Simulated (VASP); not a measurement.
# CuO (Cc) in VASP: equation of state, part 2 of 2

VASP 6.6.1. Earlier steps stand in the parts before.

**7. Equation of state, PBE, 10.77 Å³/atom (volume scaled by 1.06)**

Input file INCAR:

```
SYSTEM = CuO
ALGO = Normal
EDIFF = 1E-7
ENCUT = 520
GGA = PE
ISIF = 2
ISMEAR = -1
LASPH = .True.
LCHARG = .False.
LREAL = .False.
LWAVE = .False.
NBANDS = 25
NELM = 60
PREC = Accurate
SIGMA = 0.05
```

Input file KPOINTS:

```
k-points
0
Gamma
  10 10 5
  0 0 0
```

Input file POSCAR:

```
CuO
1.0
    2.3906349594     -1.7470044264      0.0000000000
    2.3906349594      1.7470044264      0.0000000000
   -0.8774277226      0.0000000000      5.1586693681
Cu O
2 2
Direct
    0.0032000000      0.4968000000      0.0000000000
    0.4968000000      0.0032000000      0.5000000000
    0.5714000000      0.4056000000      0.2537000000
    0.4056000000      0.5714000000      0.7537000000
```

Potentials or basis: VASP PAW PBE potentials, release 64 (Cu, O).

Launch:

```console
> cat potpaw_PBE.64/Cu/POTCAR potpaw_PBE.64/O/POTCAR > POTCAR
> mpirun -np 1 vasp_std > vasp.out
```

OUTCAR:

```text
SYSTEM = CuO
   EDIFF = 1E-7
   ENCUT = 520
   GGA = PE
   ISIF = 2
   ISMEAR = -1
   LASPH = .True.
   LREAL = .False.
   NELM = 60
   PREC = Accurate

 Found    141 irreducible k-points:

 Following reciprocal coordinates:
            Coordinates               Weight
  0.000000  0.000000  0.000000      1.000000
  0.100000 -0.000000  0.000000      4.000000
  0.200000 -0.000000  0.000000      4.000000
  0.300000 -0.000000  0.000000      4.000000
  0.400000 -0.000000  0.000000      4.000000
  0.500000  0.000000  0.000000      2.000000
   k-points           NKPTS =    141   k-points in BZ     NKDIM =    141   number of bands    NBANDS=     25
   number of dos      NEDOS =    301   number of ions     NIONS =      4
   total plane-waves  NPLWV =  23040
   dimension x,y,z NGX =    24 NGY =   24 NGZ =   40
   dimension x,y,z NGXF=    48 NGYF=   48 NGZF=   80
   ions per type =               2   2
   NGX,Y,Z   is equivalent  to a cutoff of  13.48, 13.48, 12.71 a.u.
   NGXF,Y,Z  is equivalent  to a cutoff of  26.95, 26.95, 25.42 a.u.
 SYSTEM =  CuO
   PREC   = accura    normal or accurate (medium, high low for compatibility)
   ISTART =      0    job   : 0-new  1-cont  2-samecut
   ICHARG =      2    charge: 1-file 2-atom 10-const
   ISPIN  =      1    spin polarized calculation?
   LNONCOLLINEAR =      F non collinear calculations
   LSORBIT =      F    spin-orbit coupling
   LASPH  =      T    aspherical Exc in radial PAW
   ENCUT  =  520.0 eV  38.22 Ry    6.18 a.u.   5.51  5.51  9.73*2*pi/ulx,y,z
   NELM   =     60;   NELMIN=  2; NELMDL= -5     # of ELM steps
   EDIFF  = 0.1E-06   stopping-criterion for ELM
   LREAL  =      F    real-space projection
   EDIFFG = 0.1E-05   stopping-criterion for IOM
   NSW    =      0    number of steps for IOM
   IBRION =     -1    ionic relax: 0-MD 1-quasi-New 2-CG
   NFREE  =      0    steps in history (QN), initial steepest desc. (CG)
   ISIF   =      2    stress and relaxation
   ISYM   =      2    0-nonsym 1-usesym 2-fastsym
   POTIM  = 0.5000    time-step for ionic-motion
   TEBEG  =    0.0;   TEEND  =   0.0 temperature during run
   PSTRESS=    0.0 pullay stress
   NELECT =      34.0000    total number of electrons
   NUPDOWN=      -1.0000    fix difference up-down
   EMIN   =  10.00;   EMAX   =-10.00  energy-range for DOS
   EFERMI =   0.00;   METHOD = LEGACY
   ISMEAR =    -1;   SIGMA  =   0.05  broadening in eV -4-tet -1-fermi 0-gaus
   EFERMI_NEDOS =   21; number of points for ismear=-14 and -15
   IALGO  =     38    algorithm
   IMIX   =      4    mixing-type and parameters
     AMIX     =   0.40;   BMIX     =  1.00
     AMIX_MAG =   1.60;   BMIX_MAG =  1.00
  volume/ion in A,a.u.               =      10.77        72.70
  Fermi-wavevector in a.u.,A,eV,Ry     =   1.512781  2.858742 31.137032  2.288507
  Thomas-Fermi vector in A             =   2.622660
   LORBIT       =      0    0 simple, 1 ext, 2 COOP (PROOUT), +10 PAW based schemes
   GGA     = PE    functional components
   LHFCALC =     F    Hartree Fock is set to
   AEXX    =    0.0000 exact exchange contribution
   IVDW    =     0    specifies the selected vdW correction
   LEPSILON=     F    determine dielectric tensor
   LRPA    =     F    only Hartree local field effects (RPA)
 non-spin polarized calculation
  energy-cutoff  :      520.00
  volume of cell :       43.09
 maximum number of plane-waves:      1180
 NGX is ok and might be reduce to    24
   NGX = 11   NGY = 11   NGZ = 19

 number of electron      33.9999988 magnetization

 Free energy of the ion-electron system (eV)
  ---------------------------------------------------
  ext. energy  EPLUGINS =         0.00000000
  ---------------------------------------------------
  free energy    TOTEN  =       -19.51110042 eV

  energy without entropy =      -19.49109256  energy(sigma->0) =      -19.50109649

 E-fermi :   4.9026     XC(G=0): -11.5693

 val. band max:        4.8954892663   @ k =  -0.2000   0.3000   0.4000
 cond. band min:       4.9040321703   @ k =   0.5000   0.2000   0.4000
 fundamental gap:      0.0085429040
 Fermi energy:         4.9025877495

 k-point     1 :       0.0000    0.0000    0.0000
  band No.  band energies     occupation
      1     -14.4652      2.00000
      2     -13.3044      2.00000
      3      -2.6362      2.00000
      4      -0.2019      2.00000
      5       0.1410      2.00000
      6       1.8084      2.00000
[... 17 lines left out ...]
     24      21.0330      0.00000
     25      21.3929      0.00000

 k-point     2 :       0.1000   -0.0000    0.0000
  band No.  band energies     occupation
      1     -14.4059      2.00000
      2     -13.2846      2.00000
      3      -2.5326      2.00000
      4      -0.2174      2.00000
      5       0.1178      2.00000
      6       1.1372      2.00000
[... 17 lines left out ...]
     24      20.4231      0.00000
     25      21.3620      0.00000

 k-point     3 :       0.2000   -0.0000    0.0000
  band No.  band energies     occupation
      1     -14.2454      2.00000
      2     -13.2325      2.00000
      3      -2.2555      2.00000
      4      -0.2737      2.00000
      5       0.0029      2.00000
      6       0.2038      2.00000
[... 17 lines left out ...]
     24      19.6450      0.00000
     25      20.9067      0.00000

 k-point     4 :       0.3000   -0.0000    0.0000
  band No.  band energies     occupation
      1     -14.0350      2.00000
      2     -13.1670      2.00000
      3      -1.9063      2.00000
      4      -0.8581      2.00000
      5      -0.3352      2.00000
      6       0.1128      2.00000
[... 17 lines left out ...]
     24      18.5286      0.00000
     25      20.5349      0.00000

 k-point     5 :       0.4000   -0.0000    0.0000
  band No.  band energies     occupation
      1     -13.8533      2.00000
      2     -13.1141      2.00000
      3      -1.6569      2.00000
      4      -1.4837      2.00000
      5      -0.3538      2.00000
      6       0.1132      2.00000
[... 17 lines left out ...]
     24      17.5736      0.00000
     25      20.2151      0.00000

 k-point     6 :       0.5000    0.0000    0.0000
  band No.  band energies     occupation
      1     -13.7807      2.00000
      2     -13.0939      2.00000
      3      -1.7771      2.00000
      4      -1.4973      2.00000
      5      -0.3442      2.00000
      6       0.1098      2.00000
[... 17 lines left out ...]
     24      17.1602      0.00000
     25      20.0810      0.00000

 [... further k-points ...]

------------------------ aborting loop because EDIFF is reached ----------------------------------------

  FORCE on cell =-STRESS in cart. coord.  units (eV):
  Direction    XX          YY          ZZ          XY          YZ          ZX
  --------------------------------------------------------------------------------------
  -------------------------------------------------------------------------------------
  Total       -1.0360059     -0.1677106     -1.4871452      0.0000000      0.0000000     -0.1091559
  in kB      -38.5210254     -6.2358573    -55.2954006      0.0000000      0.0000000     -4.0586618
  external PRESSURE =     -33.3507611 kB  Pullay stress =       0.0000000 kB

 VOLUME and BASIS-vectors are now :
 -----------------------------------------------------------------------------
  energy-cutoff  :      520.00
  volume of cell :       43.09
      direct lattice vectors                 reciprocal lattice vectors
     2.390634959 -1.747004426  0.000000000     0.209149455 -0.286204198  0.035573811
     2.390634959  1.747004426  0.000000000     0.209149455  0.286204198  0.035573811
    -0.877427723  0.000000000  5.158669368     0.000000000  0.000000000  0.193848438

 POSITION                                       TOTAL-FORCE (eV/Angst)
 -----------------------------------------------------------------------------------
      1.19532      0.86232      0.00000        -0.523944      0.268167      0.196905
      0.75660     -0.86232      2.57933        -0.523944     -0.268167      0.196905
      2.11305     -0.28965      1.30875         0.523944      0.428043     -0.196905
      1.67433      0.28965      3.88809         0.523944     -0.428043     -0.196905
 -----------------------------------------------------------------------------------
    total drift:                               -0.000212     -0.000000     -0.000596

  FREE ENERGIE OF THE ION-ELECTRON SYSTEM (eV)
  ---------------------------------------------------
  free  energy   TOTEN  =       -19.5111004191 eV

  energy  without entropy=      -19.4910925553  energy(sigma->0) =      -19.50109649
```

Wall time 72 s (1 thread of Intel Xeon 6975P-C (Granite Rapids), shared host); peak memory 0.24 GiB.

Results:

| Quantity | Value |
| --- | --- |
| Free energy | -19.5111 eV |
| Pressure | -3.3 GPa |
| Largest force | 0.705 eV/Å |
| Band gap on the k mesh | none (metal or under the smearing width) |

Caveat: the run has no spin polarisation; semilocal functionals often make such compounds metallic where correlation or magnetic order opens a gap, which also shifts bond lengths.

**8. Equation of state, PBE**

No new run: the results of the series are fitted here.

Results:

```
Equilibrium volume                        : 10.55 Å³/atom
Bulk modulus at fixed shape and positions : 160 GPa
Pressure derivative of the bulk modulus   : 4.7
```

Energy against volume, from the lowest point:
| volume (Å³/atom) | energy (meV/atom) |
| --- | --- |
| 9.553 | 57.20 |
| 9.756 | 34.91 |
| 9.959 | 18.65 |
| 10.163 | 7.78 |
| 10.366 | 1.72 |
| 10.569 | 0.00 |
| 10.772 | 2.15 |

Caveat: the cell was scaled at fixed shape and fractional positions, which overstates the stiffness of a crystal with free parameters, most of all of layers and chains; the run has no spin polarisation.
